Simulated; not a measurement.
The system is Li2FeS2.

```
CELL_PARAMETERS angstrom
-1.69477 2.32935 5.51885
1.69477 -2.32935 5.51885
1.69477 2.32935 -5.51885
ATOMIC_POSITIONS crystal
Fe 0.00000 0.00000 0.00000
S 0.13619 0.63619 0.50000
S 0.86381 0.36381 0.50000
Li 0.30159 0.30159 0.00000
Li 0.69841 0.69841 0.00000
```

The cell comes from a database or a generator and needn't be the stable form of this composition.

Base run:

| Quantity | Value |
| --- | --- |
| Program | unnamed code |
| Functional | PBE |
| Potentials or basis | built-in PAW |
| Cutoff | 420 eV (not typed: the program's choice for these potentials) |
| k mesh | 8 × 8 × 8 |
| Occupations | fermi-dirac, width 0.05 eV |
| Spin | collinear spin, ferromagnetic start |
| Starting moments | [2.2, 0.0, 0.0, 0.0, 0.0] μB |
| Fixed moment | 2.2 μB |

Its results: pressure 1.5 GPa; site moments Fe +2.03; S -0.00; Li +0.01 μB; largest force 0.137 eV/Å.

The run is repeated on the same cell with these changes: fixed moment from 2.2 μB to 1.5 μB; moments at the start from [2.2, 0.0, 0.0, 0.0, 0.0] to [1.5, 0.0, 0.0, 0.0, 0.0]. What comes out?

Pressure 0.3 GPa; site moments Fe +1.41; S -0.01; Li +0.00 μB; largest force 0.071 eV/Å.

Caveats: the total moment is fixed, so each spin has its own Fermi level; a cell with one magnetic atom can't hold antiferromagnetic order, which such compounds often take; the thresholds are loose for stress.

Time and hardware: of two timed runs behind this (PBE single point; inputs of 5 atoms), the shorter took 20 s of wall time and the longer 28 s, on 2 threads of Arm Neoverse V1. Launch command: `dft run input.yaml --threads 2 --pin off --max-ram 5632MiB --backend cpu --events-out ev --progress --plain --runs-dir out`. The hosts were shared with other jobs. The program was a development build.
